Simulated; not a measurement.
ScGe:

```
Ge Sc
1.0
     2.00485   -5.05084    0.00000
     2.00485    5.05084    0.00000
     0.00000    0.00000    3.77495
Ge Sc
2 2
Direct
  0.41049 0.58951 0.75000
  0.58951 0.41049 0.25000
  0.13699 0.86301 0.75000
  0.86301 0.13699 0.25000
```

The cell comes from a database or a generator and needn't be the stable form of this composition.

| Quantity | Value |
| --- | --- |
| Program | unnamed code |
| Task | relaxation of cell and atoms |
| Functional | revPBE |
| Potentials or basis | built-in PAW |
| Cutoff | 420 eV (not typed: the program's choice for these potentials) |
| k mesh | 5 × 5 × 5 |
| Occupations | fermi-dirac, width 0.05 eV |
| Spin | no spin polarisation |

At the start: volume 19.11 Å³/atom.

Problem. How do energy, volume and symmetry change on relaxing?

Solution. It ends after 5 steps and the volume is 19.70 Å³/atom (+3.1 %); space group Cmcm (No. 63, to 0.05 Å).

Step by step:
| step | energy change (eV) | largest force (eV/Å) | volume (Å³) |
| --- | --- | --- | --- |
| 1 | 0.0000 | 0.0448 | 76.45 |
| 2 | -0.0050 | 0.1728 | 80.70 |
| 3 | -0.0203 | 0.0172 | 78.89 |
| 4 | -0.0204 | 0.0049 | 78.79 |
| 5 | -0.0209 | 0.0048 | 78.79 |

Final structure:
```
Ge Sc
1.0
     2.02110   -5.09197    0.00000
     2.02110    5.09197    0.00000
     0.00000    0.00000    3.82778
Ge Sc
2 2
Direct
  0.40976 0.59024 0.75000
  0.59024 0.40976 0.25000
  0.13572 0.86428 0.75000
  0.86428 0.13572 0.25000
```

Caveat: the plane-wave basis is chosen anew once the cell has moved, so the energies of steps on either side of that aren't comparable; the PAW data sets come from PBE, with cores solved anew for the run's functional, which leaves a small shift of forces and pressure.

The revPBE cell relaxation behind this (4 atoms in its input) took 9.6 s (wall time) on 2 threads of Arm Neoverse V2, with a peak memory of 0.41 GiB. Command: `dft run input.yaml --threads 2 --pin off --max-ram 5632MiB --backend cpu --events-out ev --progress --plain --runs-dir out`. The host was shared, so the time is rough. The program was a development build.
